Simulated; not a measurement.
Input of a run:

The input input.yaml:

```yaml
crystal:
  lattice:
    - [3.32, 0.0, 0.0]
    - [0.0, 4.54, 0.0]
    - [-2.7868682953, 0.0, 4.5589330534]
  atoms:
    - { symbol: Cu, position: [0.0, 0.5, 0.5] }
    - { symbol: Cu, position: [0.0, 0.0, 0.0] }
    - { symbol: F, position: [0.256, 0.2, 0.8] }
    - { symbol: F, position: [0.744, 0.7, 0.7] }
    - { symbol: F, position: [0.744, 0.8, 0.2] }
    - { symbol: F, position: [0.256, 0.3, 0.3] }
hamiltonian:
  xc: pbesol
  pseudopotentials: { kind: paw }
kpoints:
  mp_grid: { grid: [9, 6, 6] }
scf:
  occupations: { method: fermi_dirac, width: 0.05 }
output:
  forces: true
  stress: true
  eigenvalues: true
  write_density: true
  write_potential: true
  elf: true
  volumetric_format: npy
relax:
  f_tol: 0.01
  max_steps: 40
  cell: { stress_tol: 0.05, p_target: 10.0 }
```

Potentials or basis: built-in PAW.

Command:

```sh
$ dft run input.yaml --threads 2 --pin off --max-ram 5632MiB --backend cpu --events-out ev --progress --plain --runs-dir out
```

Question: What does it give for the relaxed volume?

Answer: 10.28 Å³/atom.

Question: Estimate the relaxed cell.

Answer: a = 3.050 Å, b = 4.557 Å, c = 5.385 Å, α = 90.00°, β = 124.48°, γ = 90.00°.

Question: What does it give for the band gap on the k mesh?

Answer: None (metal or under the smearing width).

Question: Predict the space group after relaxing (to 0.05 Å).

Answer: Pnnm (No. 58).

Final structure:
```
Cu F
1.0
     3.04503    0.00000   -0.17239
     0.00000    4.55726    0.00000
    -2.79278    0.00000    4.60462
Cu F
2 4
Direct
  0.00000 0.50000 0.50000
  0.00000 0.00000 0.00000
  0.27930 0.18802 0.77875
  0.72070 0.68802 0.72125
  0.72070 0.81198 0.22125
  0.27930 0.31198 0.27875
```

Caveat: the pressure holds a Pulay correction of +0.9 GPa for the finite cutoff; the run has no spin polarisation; semilocal functionals often make such compounds metallic where correlation or magnetic order opens a gap, which also shifts bond lengths; the PAW data sets come from PBE, with cores solved anew for the run's functional, which leaves a small shift of forces and pressure. With open d or f shells a metallic result of PBEsol can be an artefact of self-interaction; +U or a hybrid may open a gap.

Cost: the PBEsol cell relaxation behind this (6 atoms in its input) needed 3.2 min of wall time on 2 threads of AMD EPYC 7R43 (Zen 3), with a peak memory of 0.57 GiB. The host was shared, and the program was a development build.
